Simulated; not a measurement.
# ZnS: changes ranked by their effect on the pressure

```
CELL_PARAMETERS angstrom
0.00000 2.70465 2.70465
2.70465 0.00000 2.70465
2.70465 2.70465 0.00000
ATOMIC_POSITIONS crystal
Zn 0.00000 0.00000 0.00000
S 0.75000 0.75000 0.75000
```

Atom numbers follow the list: Zn1, S2.

The cell is COD entry 9000107, as deposited and not checked against the literature; nothing was relaxed.

Computed with an electronic-structure code, DFT, PBE, all-electron LAPW, scalar-relativistic.

Numerical set-up: a Γ-centred 8×8×8 k mesh, Fermi–Dirac smearing of 0.01 eV, basis error target 0.25 meV/atom, no spin polarisation.

In this reference run the pressure is 1.4 GPa (positive in compression). Each change below is made alone, on the same k mesh, with fractional coordinates held unless an atom is moved; x, y and z are the Cartesian axes.

(1) Order the changes by the shift of the pressure, most negative first.
A. no relativity
B. functional r2scan
C. volume scaled by 1.01
D. spin-orbit coupling on
E. atom 1 (Zn) moved by (0.0849, 0.0849, 0.0000) Å
F. functional lda

Results:

(1) F (-6.1 GPa), B (-2.2 GPa), C (-0.7 GPa), D (0.0 GPa), E (+0.5 GPa), A (+1.2 GPa).

Timing: 7 timed runs behind this (inputs of 2 atoms) took 15 s to 1.8 min of wall time each (median 18 s), on one thread of Arm Neoverse V1 or Arm Neoverse V2 (where recorded). Some hosts were shared, and the program was a development build.
